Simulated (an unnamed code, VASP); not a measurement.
**One calculation of VO2, two programs**

File INCAR:

```
ALGO = Fast
EDIFF = 1E-6
ENCUT = 520
GGA = PE
ISIF = 2
ISMEAR = 0
ISPIN = 2
LASPH = True
LCHARG = False
LMAXMIX = 4
LORBIT = 11
LREAL = False
LWAVE = False
MAGMOM = 2 2 2 2 0 0 0 0 0 0 0 0
NBANDS = 66
NELM = 150
PREC = Accurate
SIGMA = 0.012
```

File KPOINTS:

```
k-points
0
Gamma
  9 4 4
```

File POSCAR:

```
VO2
1.0
    2.9329758316      0.0000000000      0.0000000000
    1.1360450753      7.2714389683      0.0000000000
    1.2852847773     -0.0014234636      7.3028941829
V O
4 8
Direct
    0.3329010000      0.8188680000      0.4814250000
    0.8263880000      0.5185210000      0.8194710000
    0.1736120000      0.4814790000      0.1805290000
    0.6670990000      0.1811320000      0.5185750000
    0.2148120000      0.6341700000      0.9461700000
    0.8240000000      0.9461110000      0.3663330000
    0.7851880000      0.3658300000      0.0538300000
    0.1760000000      0.0538890000      0.6336670000
    0.1300160000      0.2962240000      0.3805010000
    0.5186040000      0.6210170000      0.2937060000
    0.4813960000      0.3789830000      0.7062940000
    0.8699840000      0.7037760000      0.6194990000
```

File input.yaml:

```yaml
crystal:
  lattice:
    - [2.9329758316, 0.0, 0.0]
    - [1.1360450753, 7.2714389683, 0.0]
    - [1.2852847773, -0.0014234636, 7.3028941829]
  atoms:
    - { symbol: V, position: [0.332901, 0.818868, 0.481425], spin: 2.0 }
    - { symbol: V, position: [0.826388, 0.518521, 0.819471], spin: 2.0 }
    - { symbol: V, position: [0.173612, 0.481479, 0.180529], spin: 2.0 }
    - { symbol: V, position: [0.667099, 0.181132, 0.518575], spin: 2.0 }
    - { symbol: O, position: [0.214812, 0.63417, 0.94617] }
    - { symbol: O, position: [0.824, 0.946111, 0.366333] }
    - { symbol: O, position: [0.785188, 0.36583, 0.05383] }
    - { symbol: O, position: [0.176, 0.053889, 0.633667] }
    - { symbol: O, position: [0.130016, 0.296224, 0.380501] }
    - { symbol: O, position: [0.518604, 0.621017, 0.293706] }
    - { symbol: O, position: [0.481396, 0.378983, 0.706294] }
    - { symbol: O, position: [0.869984, 0.703776, 0.619499] }
hamiltonian:
  xc: pbe
  pseudopotentials: { kind: paw }
magnetization:
  spin_polarized: true
kpoints:
  mp_grid: { grid: [9, 4, 4] }
scf:
  occupations: { method: gaussian, width: 0.012 }
output:
  forces: true
  stress: true
  eigenvalues: true
```

The cell comes from a database or a generator and needn't be the stable form of this composition.

Alike in both runs: task single point; functional PBE; k mesh 9 × 4 × 4; occupations gaussian, width 0.012 eV; collinear spin, ferromagnetic start.

|  | VASP | unnamed code |
| --- | --- | --- |
| version | VASP 6.6.1 | unnamed code |
| potentials or method | VASP PAW PBE potentials, release 64 (V_sv, O) | unnamed-code PAW |
| plane-wave cutoff (eV) | 520 | 420 |
| valence electrons in the cell | 100 | 100 |

|  | VASP | unnamed code | unnamed code less VASP |
| --- | --- | --- | --- |
| gap on the k mesh at the Fermi level (eV) | none | none | - |
| pressure (GPa) | -6.3 | -7.0 | -0.70 |
| largest component of the traceless stress (GPa) | 3.16 | 3.02 | -0.142 |
| rms of the force components (eV/Å) | 0.326 | 0.332 | +0.0061 |
| net moment per atom (μB) | 0.33 | 0.33 | 0.000 |
| size of the moment on the site where the two differ most (μB) | 1.07 | 0.83 | -0.240 |

Site moments also hang on the region over which each program counts them. Atom by atom the forces differ by 0.032 eV/Å (rms over components). A gap of «none» marks a metal or a gap that the smearing closes.

Caveats: semilocal functionals often make such compounds metallic where correlation or magnetic order opens a gap, which also shifts bond lengths; the pressure holds a Pulay correction of +0.6 GPa for the finite cutoff (unnamed code). With open d or f shells a metallic result of PBE can be an artefact of self-interaction; +U or a hybrid may open a gap.

Run times:

|  | VASP | unnamed code |
| --- | --- | --- |
| wall time | not given | 96 s |
| run on | 1 core | 4 threads |
| processor | Intel Xeon 6975P-C (Granite Rapids) | Intel Xeon at 2.5 GHz (Skylake/Cascade Lake) |
| launch command | `mpirun -np 1 vasp_std > vasp.out` | `dft run input.yaml --threads 4 --pin off --max-ram 11264MiB --backend cpu --events-out ev --progress --plain --runs-dir out` |

Each run was timed once on a host shared with other jobs, which can slow it. A time includes anything else that the run computed. The unnamed code was a development build. These times show the scale of the cost.
